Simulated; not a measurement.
## KAlH₄: field gradients at two levels of theory

Cell: a Materials Project structure (computed, not necessarily an observed phase), ions relaxed with PBE at fixed cell.

```cif
data_KAlH4
_symmetry_space_group_name_H-M 'Pnma'
_symmetry_Int_Tables_number 62
_cell_length_a 8.7681
_cell_length_b 5.7201
_cell_length_c 7.2713
_cell_angle_alpha 90.000
_cell_angle_beta 90.000
_cell_angle_gamma 90.000
loop_
_atom_site_label
_atom_site_type_symbol
_atom_site_symmetry_multiplicity
_atom_site_Wyckoff_symbol
_atom_site_fract_x
_atom_site_fract_y
_atom_site_fract_z
K K 4 c 0.8242 0.7500 0.8352
Al Al 4 c 0.5703 0.2500 0.8206
H9 H 8 d 0.9201 0.9799 0.1876
H17 H 4 c 0.7178 0.2500 0.9570
H21 H 4 c 0.0900 0.7500 0.4333
```

One atom of each set is listed.

First run. Computed with an electronic-structure code: DFT, PBE, plane waves and PAW, scalar-relativistic, 420 eV cutoff, Γ-centred 3×5×4 k-points, Fermi–Dirac smearing 0.02 eV.

```json
{"site": "K", "V_zz (10²¹ V/m²)": "-0.60", "η": "0.64"}
{"site": "Al", "V_zz (10²¹ V/m²)": "-0.38", "η": "0.66"}
{"site": "H9", "V_zz (10²¹ V/m²)": "0.85", "η": "0.04"}
{"site": "H17", "V_zz (10²¹ V/m²)": "0.87", "η": "0.03"}
{"site": "H21", "V_zz (10²¹ V/m²)": "0.99", "η": "0.00"}
```

Second run. The same atoms and settings, except that the functional is LDA.

Task: What does the second run give?

Result: 

```json
{"site": "K", "V_zz": "-0.54", "η": "0.62", "change of V_zz": "+0.06"}
{"site": "Al", "V_zz": "-0.38", "η": "0.64", "change of V_zz": "0.00"}
{"site": "H9", "V_zz": "0.84", "η": "0.04", "change of V_zz": "-0.01"}
{"site": "H17", "V_zz": "0.86", "η": "0.03", "change of V_zz": "-0.01"}
{"site": "H21", "V_zz": "0.98", "η": "0.00", "change of V_zz": "-0.01"}
```

The largest change of V_zz is on K, from -0.60 to -0.54. In per cent, |V_zz| changes by -9 on K, -1 on H (all sites that start above 0.5).

Of two timed runs behind this (inputs of 24 atoms), the shorter took 5.1 s of wall time and the longer 10 s, on 4 threads of Intel Xeon Platinum 8488C (Sapphire Rapids). Launch command: `dft run input.yaml --threads 4 --pin off --max-ram 10240MiB --backend cpu --events-out ev --progress --plain --runs-dir out`. The hosts were shared with other jobs. The program was a development build.
